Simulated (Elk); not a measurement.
Files that Elk wrote for K, in atomic units. All numbers below come from Elk 11.2.3 with local patches, DFT, PBE, all-electron APW+lo, Dirac cores, scalar-relativistic bands.

```
CELL_PARAMETERS angstrom
-2.20811 2.20811 8.04587
2.20811 -2.20811 8.04587
2.20811 2.20811 -8.04587
ATOMIC_POSITIONS crystal
K 0.25000 0.75000 0.50000
K 0.50000 0.50000 0.00000
```

The cell is the one relaxed in the Materials Project (mp-1180961), not relaxed further here; entries there can be hypothetical.

Numerical set-up: a Γ-centred 9×9×9 k mesh, Fermi–Dirac smearing of 0.0544 eV, R·Kmax = 8 on the mean sphere radius, lmax = 10, no spin polarisation; local orbitals for empty d or f shells were added to the species files; no run of a second program bears this one out, and levels, gaps and moments can depend on Elk's basis and start.

EFG.OUT

```
(electric field gradient tensor is in Cartesian coordinates)
Species :    1 (K), atom :    1
 EFG tensor :
 -0.3008904326E-02 -0.1417696087E-18 -0.1009907555E-16
 -0.1417696087E-18 -0.3008904326E-02 -0.9924370174E-17
 -0.1009907555E-16 -0.9924370174E-17  0.6017808653E-02
 trace :  -0.1734723476E-17
 eigenvalues :
 -0.3008904326E-02 -0.3008904326E-02  0.6017808653E-02
Species :    1 (K), atom :    2
 EFG tensor :
 -0.3008904326E-02  0.1223178022E-17 -0.1499897720E-16
  0.1223178022E-17 -0.3008904326E-02 -0.1465662772E-16
 -0.1499897720E-16 -0.1465662772E-16  0.6017808653E-02
 trace :   0.6071532166E-16
 eigenvalues :
 -0.3008904326E-02 -0.3008904326E-02  0.6017808653E-02
```

LINENGY.OUT

```
Species : 1 (K), atom : 1
 APW functions :
  l = 0, energy derivative = 0 :   0.1500000000    
  l = 1, energy derivative = 0 :   0.1500000000    
  l = 2, energy derivative = 0 :   0.1500000000    
  l = 3, energy derivative = 0 :   0.1500000000    
  l = 4, energy derivative = 0 :   0.1500000000    
  l = 5, energy derivative = 0 :   0.1500000000    
  l = 6, energy derivative = 0 :   0.1500000000    
  l = 7, energy derivative = 0 :   0.1500000000    
  l = 8, energy derivative = 0 :   0.1500000000    
  l = 9, energy derivative = 0 :   0.1500000000    
  l = 10, energy derivative = 0 :   0.1500000000    
 local-orbital functions :
  l.o. = 1, l = 0, energy derivative = 0 :   0.1500000000    
  l.o. = 1, l = 0, energy derivative = 1 :   0.1500000000    
  l.o. = 2, l = 1, energy derivative = 0 :   0.1500000000    
  l.o. = 2, l = 1, energy derivative = 1 :   0.1500000000    
  l.o. = 3, l = 0, energy derivative = 0 :   0.1500000000    
  l.o. = 3, l = 0, energy derivative = 0 :   -1.152037068    
  l.o. = 4, l = 1, energy derivative = 0 :   0.1500000000    
  l.o. = 4, l = 1, energy derivative = 0 :  -0.5191467702    
  l.o. = 5, l = 2, energy derivative = 0 :   0.3000000000    
  l.o. = 5, l = 2, energy derivative = 1 :   0.3000000000    
  l.o. = 6, l = 2, energy derivative = 0 :   0.3000000000    
  l.o. = 6, l = 2, energy derivative = 1 :   0.3000000000    
  l.o. = 6, l = 2, energy derivative = 2 :   0.3000000000    
Species : 1 (K), atom : 2
 APW functions :
  l = 0, energy derivative = 0 :   0.1500000000    
  l = 1, energy derivative = 0 :   0.1500000000    
  l = 2, energy derivative = 0 :   0.1500000000    
  l = 3, energy derivative = 0 :   0.1500000000    
  l = 4, energy derivative = 0 :   0.1500000000    
  l = 5, energy derivative = 0 :   0.1500000000    
  l = 6, energy derivative = 0 :   0.1500000000    
  l = 7, energy derivative = 0 :   0.1500000000    
  l = 8, energy derivative = 0 :   0.1500000000    
  l = 9, energy derivative = 0 :   0.1500000000    
  l = 10, energy derivative = 0 :   0.1500000000    
 local-orbital functions :
  l.o. = 1, l = 0, energy derivative = 0 :   0.1500000000    
  l.o. = 1, l = 0, energy derivative = 1 :   0.1500000000    
  l.o. = 2, l = 1, energy derivative = 0 :   0.1500000000    
  l.o. = 2, l = 1, energy derivative = 1 :   0.1500000000    
  l.o. = 3, l = 0, energy derivative = 0 :   0.1500000000    
  l.o. = 3, l = 0, energy derivative = 0 :   -1.152037068    
  l.o. = 4, l = 1, energy derivative = 0 :   0.1500000000    
  l.o. = 4, l = 1, energy derivative = 0 :  -0.5191467702    
  l.o. = 5, l = 2, energy derivative = 0 :   0.3000000000    
  l.o. = 5, l = 2, energy derivative = 1 :   0.3000000000    
  l.o. = 6, l = 2, energy derivative = 0 :   0.3000000000    
  l.o. = 6, l = 2, energy derivative = 1 :   0.3000000000    
  l.o. = 6, l = 2, energy derivative = 2 :   0.3000000000
```

EVALCORE.OUT

```
Species :    1 (K), atom :    1
 n =  1, l =  0, k =  1 :   -129.2860592    
 n =  2, l =  0, k =  1 :   -12.84666331    
 n =  2, l =  1, k =  1 :   -10.22429058    
 n =  2, l =  1, k =  2 :   -10.11800427    
Species :    1 (K), atom :    2
 n =  1, l =  0, k =  1 :   -129.2860592    
 n =  2, l =  0, k =  1 :   -12.84666331    
 n =  2, l =  1, k =  1 :   -10.22429058    
 n =  2, l =  1, k =  2 :   -10.11800427
```

Convert the first atom's largest eigenvalue in EFG.OUT to Vzz in SI units.

Elk prints second derivatives of an electron's potential energy, so Vzz = −(0.0060) × 9.7174×10²¹ V/m² = -0.06×10²¹ V/m².

The reference level, the Fermi level, lies at 0.02412 Ha. How far below it, in eV, is the 2p1/2 level of the first atom?

278.87 eV.

Timing: the Elk run behind this (2 atoms in its input) took 30 min of wall time on one thread of Arm Neoverse N1. The command was `OMP_NUM_THREADS=1 elk`. The host was shared, so the time is rough.
